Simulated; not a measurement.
## Zr5Ge3 — coordination and 91Zr quadrupole coupling

Cell: a computed structure from the Materials Project (it need not be an observed phase), atoms as given.

Space group P6_3/mcm (No. 193); a = 8.0772, c = 5.6199 Å, γ = 120.00°.

| site | Wyckoff | site symmetry | x | y | z |
| --- | --- | --- | --- | --- | --- |
| Zr1 | 6g | m2m | 0.0000 | 0.7459 | 0.7500 |
| Zr7 | 4d | 3.2 | 0.3333 | 0.6667 | 0.5000 |
| Ge | 6g | m2m | 0.3881 | 0.0000 | 0.7500 |

One atom of each set is listed.

Method: Kohn–Sham DFT, r2SCAN, plane waves and PAW, scalar-relativistic, 500 eV cutoff, Γ-centred 5×5×6 k-points, Fermi–Dirac smearing 0.05 eV.

Q(91Zr) = -176.0 mb.

(1) Order the Zr environments from the weakest to the strongest quadrupole coupling.
A. Zr7: 8 Zr at 2.81–3.37 Å, 6 Ge at 2.87 Å
B. Zr1: 5 Ge at 2.76–3.01 Å, 10 Zr at 3.37–3.56 Å

## Answers

(1) A (16.4 MHz, η = 0.00), B (31.1 MHz, η = 0.11).

An axis of threefold or higher order runs through Zr7, so V_zz lies along it and η is zero.

With no gap above 0.1 eV, as in a metal, the gradients can converge slowly in k. Without spin–orbit coupling (the program notes it for Zr) the gradients can shift by some per cent, and by up to a factor of two, as the program warns.

Time and hardware: a run of the calculation behind this (16 atoms in its input) needed 2.5 min on one thread of Intel Xeon Platinum 8488C (Sapphire Rapids). Command: `dft run input.yaml --threads 1 --pin off --max-ram 2560MiB --backend cpu --events-out ev --progress --plain --runs-dir out`. The host was shared with other jobs. The program was a development build.
